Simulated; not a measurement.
Input and command of a calculation (plane waves; scalar-relativistic PAW potentials unless the input names others):

```yaml
crystal:
  lattice:
    - [0.0, 2.8084536552, 2.8084536552]
    - [2.8084536552, 0.0, 2.8084536552]
    - [2.8084536552, 2.8084536552, 0.0]
  atoms:
    - { symbol: Ge, position: [0.0, 0.0, 0.0] }
    - { symbol: Se, position: [0.5, 0.5, 0.5] }
basis:
  ecutwfc: 420
kpoints:
  mp_grid: { grid: [12, 12, 12] }
hamiltonian:
  xc: pbe
  dispersion: d3bj
  hubbard: { sites: [{ species: Ge, l: p, u_eff: -5.0 }] }
scf:
  occupations: { method: gaussian, width: 0.01 }
  max_iter: 80
output:
  forces: true
  eigenvalues: true
  stress: true
```

```bash
dft run input.yaml --threads 1 --pin off --max-ram 2560MiB --backend cpu --events-out ev --progress --plain --runs-dir out
```

Abridged log:
```
Ge: projections on atomic orbitals take those of the free atom [Ar] 3d10 4s2 4p2, of charge +0.00 (hamiltonian.pseudopotentials.projection_atoms); the dataset's partial waves leave at most 1.2e-6 of an orbital's norm unspanned inside its sphere
Se: projections on atomic orbitals take those of the free atom [Ar] 3d10 4s2 4p4, of charge +0.00 (hamiltonian.pseudopotentials.projection_atoms); the dataset's partial waves leave at most 2.3e-6 of an orbital's norm unspanned inside its sphere
Pseudopotentials: kind: paw
Pseudopotential: Ge, paw, valence charge 14, recommended cutoff 420 eV (normal)
Pseudopotential: Se, paw, valence charge 16, recommended cutoff 420 eV (normal)
Functional definition: PBE
Crystal: 2 atoms, lattice volume = 44.303 Å³
Basis set: ecut = 420 eV, 893 PW (Γ), exchange–correlation on 54×54×54 points (8 copies of the dense FFT grid, shifted against one another)
Bands: 19, of which v1, the nominal top of the filled ones, is band 15 counted from 1 (14 counted from 0)
Symmetry: 48 space group operations
Space group: Fm-3m (ITA 225), of the structure as read, at distance tolerance 3.5e-5 Å
k-points: 72 of 1728
Initial density: superposition of atomic densities (chi_scale 0.1, normalization cell, long waves kept (reshape's long-wave potential 0.00 eV rms))
Initial wavefunctions: pseudopotential atomic-orbital guess
Functional: x = pbe(κ = 0.804, μ = 0.21951497), c = pbe(β = 0.06672455)
SCF iter   1: F=—  HF=-9768.897859 eV  |F-HF|=—  |Δ(HF+E_count)|=         —  Δρ=3.84e-2  dr2=1.10e0  ethr=3.10e-3  ⟨swp⟩=6.1  Hψ=5928  notcnv=0
SCF iter   2: F=—  HF=-9768.613053 eV  |F-HF|=—  |Δ(HF+E_count)|=   2.85e-1  Δρ=1.50e-2  dr2=1.23e-1  ethr=3.10e-3  ⟨swp⟩=2.0  Hψ=2260  notcnv=0
SCF iter   3: F=—  HF=-9768.556278 eV  |F-HF|=—  |Δ(HF+E_count)|=   5.68e-2  Δρ=5.72e-3  dr2=9.17e-3  ethr=4.11e-4  ⟨swp⟩=3.2  Hψ=2687  notcnv=0
SCF iter   4: F=—  HF=-9768.550678 eV  |F-HF|=—  |Δ(HF+E_count)|=   5.60e-3  Δρ=7.66e-4  dr2=1.90e-4  ethr=3.06e-5  ⟨swp⟩=2.6  Hψ=2422  notcnv=0
SCF iter   5: F=—  HF=-9768.550648 eV  |F-HF|=—  |Δ(HF+E_count)|=   3.09e-5  Δρ=1.34e-4  dr2=5.60e-6  ethr=6.35e-7  ⟨swp⟩=2.0  Hψ=2741  notcnv=0
SCF iter   6: F=—  HF=-9768.550652 eV  |F-HF|=—  |Δ(HF+E_count)|=   4.15e-6  Δρ=7.51e-5  dr2=1.82e-6  ethr=1.87e-8  ⟨swp⟩=2.0  Hψ=2448  notcnv=0
SCF iter   7: F=-9768.550651 eV  HF=-9768.550651 eV  |F-HF|=3.36e-8  |Δ(HF+E_count)|=   9.76e-7  Δρ=1.37e-5  dr2=6.71e-8  ethr=3.33e-10  ⟨swp⟩=3.2  Hψ=6373  notcnv=0
SCF 1 converged in 7 iterations: F = -9768.550651 eV  dr2 = 6.71e-8
SCF converged after 7 iterations
Free energy (F): -9768.550651 eV
Harris-Foulkes:  -9768.550651 eV  (|F-HF|=3.36e-8)
Internal energy: -9768.550651 eV  (E = F + TS)
E sigma→0 (E₀):  -9768.550651 eV
Fermi energy:    9.383466 eV
  E_disp       = -0.694714  (pairwise vdW)
--- Forces (eV/Å), atoms counted from 1 ---
  atom   1  Ge     0.00000000     0.00000000     0.00000000
  atom   2  Se     0.00000000     0.00000000     0.00000000
--- Stress (GPa, compression-positive) ---
       -3.385172       0.000000       0.000000
        0.000000      -3.385172       0.000000
        0.000000       0.000000      -3.385172
  P = ⅓ Tr σ = -3.3852 GPa (-33.852 kbar)
Occupation matrices written to <dir>
```

Task: Find the fault.

Result: The fault is an enormous or negative U (hamiltonian.hubbard: not typed → {"sites": [{"species": "Ge", "l": "p", "u_eff": -5.0}]}, the first being the value of the sound run). Setting it back cures it. The run converged all the same, with an energy at zero smearing 1.7 eV/atom below the reference's (the Hamiltonian itself differs), pressure -3.39 GPa, largest force 0.000 eV/Å, gap on the mesh 0.41 eV, so convergence alone doesn't show that an input is right. A reference run from the same start on usual settings converged with pressure -1.02 GPa, largest force 0.000 eV/Å, gap on the mesh 0.14 eV.

It took 8.7 s on 1 thread of Arm Neoverse N1, on a shared host, peak memory 0.38 GiB.